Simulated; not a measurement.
## Sr2SeS: how the energy converges with the cutoff

Sr2SeS, P1, a = 7.579 Å, b = 7.599 Å, c = 7.582 Å, α, β, γ = 33.4°, 33.8°, 33.4°. The program: PBE, PAW, cutoff varied, Γ-centred 6×6×6 mesh on 4 atoms, Gaussian smearing 0.02 eV; no spin polarisation. Single points at one geometry with displaced atoms, the cutoff alone changed; ΔE is the energy at zero smearing over the run at 600 eV (runs within 0.3 meV/atom of it are left out). The runs up to 350 eV lie under the cutoff recommended for these PAW datasets.

| cutoff (eV) | ΔE (meV/atom) |
| --- | --- |
| 200 | ? |
| 250 | 132.78 |
| 300 | 10.82 |
| 350 | 0.75 |

Task: Assume ΔE falls exponentially with the cutoff, fit y = ln ΔE against x, the cutoff in eV, to the other rows, and predict the missing value.

Result: y = 4.889, 2.381, -0.288. Means x = 300.0, y = 2.3273; Σ(Δx)² = 5000, ΣΔxΔy = -258.9; the slope is their ratio. y = 17.86 − 0.05177 x, a factor of ten per 44 eV. At 200 eV this gives ΔE = 1818.92 meV/atom. The run gave 972.83, a ratio of 1.87. Between neighbouring rows the decay runs from a factor of ten per 43 eV to one per 58 eV, so one exponential is only a rough guide.

Time and hardware: 6 of the runs behind this (PBE single point; inputs of 4 atoms) needed 4.8 to 19 s of wall time each (median 9.1 s), on 2 threads (processor not recorded). The program was a development build.
